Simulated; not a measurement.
Si: the effect of exact exchange

Si:

```
Si
1.0
     0.00000    2.72185    2.72185
     2.72185    0.00000    2.72185
     2.72185    2.72185    0.00000
Si
2
Direct
  0.50000 0.50000 0.50000
  0.75000 0.75000 0.75000
```

Alike in all runs:

| Item | Value |
| --- | --- |
| Program | unnamed code |
| Task | single point |
| Functional | HSE06 form with a typed share of exact exchange |
| Potentials or basis | built-in PAW |
| Cutoff | 420 eV (not typed: the program's choice for these potentials) |
| k mesh | 4 × 4 × 4 |
| Occupations | fermi-dirac, width 0.05 eV |
| Spin | no spin polarisation |

Task: One run gave: gap on the mesh 1.21 eV; pressure 0.7 GPa. Which exact exchange did it use?
A. 0.1
B. 0.5
C. 0.2
D. 0.15
E. 0.05

Result: C.

```tsv
exact exchange	gap on the mesh (eV)	pressure (GPa)
0.05	0.83	1.6
0.1	0.95	1.3
0.15	1.08	1.0
0.2	1.21	0.7
0.25	1.34	0.4
0.3	1.48	0.1
0.4	1.76	-0.5
0.5	2.04	-1.1
```

Caveats: all runs use coarse meshes; the PAW data sets come from PBE, with cores solved anew for the run's functional, which leaves a small shift of forces and pressure; the thresholds are loose for stress.

A k mesh can miss the band edges.

Cost: 8 timed runs behind this (inputs of 2 atoms) took 2.2 to 2.4 s of wall time each (median 2.3 s), on 2 threads of Intel Xeon 6975P-C (Granite Rapids). Launch command: `dft run input.yaml --threads 2 --pin off --max-ram 5632MiB --backend cpu --events-out ev --progress --plain --runs-dir out`. The hosts were shared, and the program was a development build.
